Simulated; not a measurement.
Runs of the program on TlI. The structure is cubic, space group Pm-3m (No. 221). Conventional cell: a = 4.198 Å, b = 4.198 Å, c = 4.198 Å, α = 90.00°, β = 90.00°, γ = 90.00°. Around Tl (site symmetry m-3m) lie 8 I at 3.64 Å. Around I (site symmetry m-3m) lie 8 Tl at 3.64 Å.

```tsv
task	level	potentials or basis	k mesh	cutoff (eV)	basis error allowed	gap on the mesh (eV)	pressure (GPa)
band structure	LDA	all-electron LAPW, scalar-relativistic	6 × 6 × 6	128	0.001 eV/atom	(a)	-2.1
band structure	r2SCAN	all-electron LAPW, scalar-relativistic	6 × 6 × 6	128	0.001 eV/atom	1.96	0.7
single point	PBE	all-electron PAW datasets made for the crystal	4 × 4 × 4	240	-	(b)	1.4
single point	HSE06	all-electron PAW datasets made for the crystal	4 × 4 × 4	290	-	2.25	1.1
single point	PBE0	all-electron PAW datasets made for the crystal	4 × 4 × 4	290	-	2.88	1.1
```

Alike in all rows: no spin polarisation; cell as given; smearing fermi-dirac 0.05 eV.

Problem. Estimate the missing entries.

Solution. (a) 1.47; (b) 1.68.

Caveats: spin-orbit coupling is left out, which as a rule narrows the gap of such compounds by several tenths of an eV.

A k mesh can miss the band edges, and the runs leave out spin-orbit coupling on I, Tl.

The runs don't all hold the same shells in valence.

Wall-clock times with 2 atoms in the input: PBE single point, 3.2 s; LDA band structure, 14 s; r2SCAN band structure, 19 s; HSE06 single point, 2.2 min; PBE0 single point, 3.3 min. They ran on one thread of AMD EPYC 7R43 (Zen 3). This isn't a like-for-like benchmark. The hosts were shared, so the times are rough. The program was a development build.
